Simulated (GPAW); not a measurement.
Crystal: InRh.

```
In Rh
1.0
     3.19600    0.00000    0.00000
     0.00000    3.19600    0.00000
     0.00000    0.00000    3.19600
In Rh
1 1
Cartesian
  1.5980 1.5980 1.5980
  0.0000 0.0000 0.0000
```

| Item | Value |
| --- | --- |
| Program | GPAW 26.7.0 |
| Task | single point |
| Functional | PBEsol |
| Potentials or basis | PAW data sets generated in the run's folder for this functional |
| Cutoff | 600 eV |
| Basis | pw |
| k mesh | 8 × 8 × 8 |
| Occupations | fermi-dirac, width 0.05 eV |
| Spin | no spin polarisation |

On this cell: pressure -0.4 GPa; largest force zero by symmetry; band gap on the k mesh none (metal or under the smearing width).

The same run follows on a disturbed copy (atoms moved at random, drawn with an rms of 0.05 Å):

```
In Rh
1.0
     3.19600    0.00000    0.00000
     0.00000    3.19600    0.00000
     0.00000    0.00000    3.19600
In Rh
1 1
Cartesian
  1.5309 1.5799 1.5495
  -0.0105 -0.0420 -0.0174
```

What does the disturbed cell give?

The energy (extrapolated to zero smearing) moves by +7.4 meV/atom; pressure -0.1 GPa; largest force 0.431 eV/Å; band gap on the k mesh none (metal or under the smearing width).

Forces on the atoms (eV/Å):
```
In   0.353 -0.151  0.196
Rh  -0.353  0.151 -0.196
```

Stress tensor (GPa, compression positive):
```
-0.24 -0.19  0.25
-0.19 -0.04 -0.11
 0.25 -0.11 -0.07
```

Timing: of two timed runs behind this (PBEsol single point; inputs of 2 atoms), the shorter took 16 s of wall time and the longer 90 s, on one thread of Arm Neoverse V2. The hosts were shared with other jobs.
